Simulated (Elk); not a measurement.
# ZrN: equation of state with PBE

Crystal: ZrN.

```
Zr N
1.0
     0.00000    2.30000    2.30000
     2.30000    0.00000    2.30000
     2.30000    2.30000    0.00000
Zr N
1 1
Direct
  0.50000 0.50000 0.50000
  0.00000 0.00000 0.00000
```

```
Program             : Elk 11.2.3 (patched build)
Task                : equation of state
Functional          : PBE
Potentials or basis : APW+lo converged
rgkmax              : 10
k mesh              : 10 × 10 × 10
Occupations         : fermi-dirac, width 0.05 eV
Spin                : no spin polarisation
Muffin-tin radii    : N 1.66, Zr 2.4 bohr
gmaxvr              : 20
lmaxapw             : 10
lmaxo               : 8
nrmtscf             : 1.5
nxlo                : 2
lorbcnd             : yes
nempty              : 8
epspot              : 1e-06
epsengy             : 1e-05
maxscl              : 120
tforce              : yes
```

```json
{"Equilibrium volume": "12.13 Å³/atom", "Bulk modulus": "249 GPa", "Pressure derivative of the bulk modulus": "4.3"}
```

Energy against volume, from the lowest point:
```csv
volume (Å³/atom),energy (meV/atom)
11.437,33.77
11.680,13.59
11.924,2.65
12.167,0.00
12.410,4.82
12.654,16.32
12.897,33.86
```

All runs of the series together: 3.3 min on 4 threads of Arm Neoverse V1 (shared host).
